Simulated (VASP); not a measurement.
Set up this calculation in VASP 6.6.1, as the native input.

```yaml
Task: single point
Functional: PBEsol
Potentials_or_basis: VASP PAW PBE potentials, release 64 (Cs_sv, I)
Cutoff: 520 eV
k_mesh: 6 × 6 × 6
Occupations: gaussian, width 0.05 eV
Spin: no spin polarisation
Dipole_correction: no
Further_INCAR_settings: ALGO = Normal; EDIFF = 1e-07; NBANDS = 15
```

The structure of CsI lies in POSCAR:

```
CsI
1.0
    4.5667000000      0.0000000000     -0.0913340000
    0.0000000000      4.5667000000      0.0000000000
   -0.0913340000      0.0000000000      4.5667000000
Cs I
1 1
Direct
    0.0000000000      0.0000000000      0.0000000000
    0.5000000000      0.5000000000      0.5000000000
```

The cell isn't the ideal one: strain -0.0400 x Voigt [0, 0, 0, 0, 1, 0], atoms carried along.

One way to write it, as run:

INCAR

```
PREC = Accurate ; ENCUT = 520
EDIFF = 1E-7 ; ISMEAR = 0
SIGMA = 0.05 ; LREAL = F
LASPH = T ; NELM = 100
ALGO = Normal ; ISIF = 2
LWAVE = F ; LCHARG = F
GGA = PS ; NBANDS = 15
```

KPOINTS

```
regular mesh
0
Gamma
  6 6 6
```

Potentials or basis: VASP PAW PBE potentials, release 64 (Cs_sv, I).

Command:

```console
$ cat potpaw_PBE.64/Cs_sv/POTCAR potpaw_PBE.64/I/POTCAR > POTCAR
$ mpirun -np 1 vasp_std > vasp.out
```

Results of the run:

```
Pressure               : -0.4 GPa
Band gap on the k mesh : 3.70 eV, indirect (least direct gap 3.79 eV)
```

Caveat: the PAW data sets were made with another functional, which shifts forces and pressure a little; spin-orbit coupling is left out, which moves the levels of the heavy elements.

It took 19 s on 1 thread of Intel(R) Xeon(R) 6975P-C (Granite Rapids), on a shared host, peak memory 0.24 GiB.
